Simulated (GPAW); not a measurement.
Set up this calculation in GPAW 26.7.0, as an ASE script.

- Task: relaxation of cell and atoms
- Functional: PBEsol
- Potentials or basis: PAW data sets generated in the run's folder for this functional
- Cutoff: 600 eV
- Basis: pw
- k mesh: 4 × 4 × 4
- Occupations: fermi-dirac, width 0.05 eV
- Spin: no spin polarisation
- Target pressure: 10 GPa
- Maxiter: 150
- Optimizer: BFGS
- Fmax: 0.02 eV/Å
- Max steps: 60
- Target pressure: 10 GPa
- Convergence: density=1e-05 forces=0.0001

Crystal: AlPt.

```xyz
8
Lattice="4.8789 0.0000 0.0000 0.0000 4.8789 0.0000 0.0000 0.0000 4.8789" Properties=species:S:1:pos:R:3 pbc="T T T"
Pt    4.1224    3.1960    1.6829
Pt    3.1960    1.6829    4.1224
Pt    1.6829    4.1224    3.1960
Pt    0.7565    0.7565    0.7565
Al    0.7610    1.6785    3.2004
Al    1.6785    3.2004    0.7610
Al    3.2004    0.7610    1.6785
Al    4.1180    4.1180    4.1180
```

The cell is a database's computed one.

These files were run (other wordings do the same):

run.py

```python
from ase import Atoms
from ase.filters import FrechetCellFilter
from ase.io import write
from ase.optimize import BFGS
from ase.units import GPa
from gpaw import GPAW, PW, setup_paths

setup_paths.insert(0, '.')

atoms = Atoms(['Pt', 'Pt', 'Pt', 'Pt', 'Al', 'Al', 'Al', 'Al'],
              cell=[[4.87893207, 0.0, 0.0],
                    [0.0, 4.87893207, 0.0],
                    [0.0, 0.0, 4.87893207]],
              scaled_positions=[[0.84493694, 0.65506306, 0.34493694],
                                [0.65506306, 0.34493694, 0.84493694],
                                [0.34493694, 0.84493694, 0.65506306],
                                [0.15506306, 0.15506306, 0.15506306],
                                [0.1559679, 0.3440321, 0.6559679],
                                [0.3440321, 0.6559679, 0.1559679],
                                [0.6559679, 0.1559679, 0.3440321],
                                [0.8440321, 0.8440321, 0.8440321]],
              pbc=True)

calc = GPAW(mode=PW(600),
            xc='PBEsol',
            kpts={'size': (4, 4, 4), 'gamma': True},
            occupations={'name': 'fermi-dirac', 'width': 0.05},
            nbands=66,
            convergence={'density': 1e-05, 'forces': 0.0001},
            maxiter=150,
            txt='gpaw.txt')
atoms.calc = calc
opt = BFGS(FrechetCellFilter(atoms, scalar_pressure=10 * GPa), trajectory='relax.traj', logfile='-')
done = opt.run(fmax=0.02, steps=60)
calc.write('gs.gpw')
write('result.traj', atoms)
print('Converged:', done)
print('Cell:', atoms.cell.cellpar().round(4))
print('Volume:', round(atoms.get_volume(), 4))
print(atoms.get_scaled_positions().round(5))
```

Potentials or basis: PAW data sets generated in the run's folder for this functional, pw.

Command:

```bash
$ gpaw-setup -f PBEsol Al Pt
$ OMP_NUM_THREADS=1 python run.py
```

It gave:

```yaml
Relaxed_volume: 13.84 Å³/atom
Relaxed_cell: a = 4.802 Å, b = 4.802 Å, c = 4.802 Å, α = 90.00°, β = 90.00°, γ = 90.00°
Space_group_after_relaxing_to_0.05_Å: P2_13 (No. 198)
Energy_change_on_relaxing_the_enthalpy_is_what_falls: +19.0 meV/atom
Ionic_steps: 6
Pressure_after_relaxing: 10.0 GPa
Band_gap_on_the_k_mesh: none (metal or under the smearing width)
```

Caveat: the real-space grid changes only in steps as the cell moves.

Wall time 5.8 min on 1 thread of Arm Neoverse V2, on a shared host, peak memory 0.38 GiB.
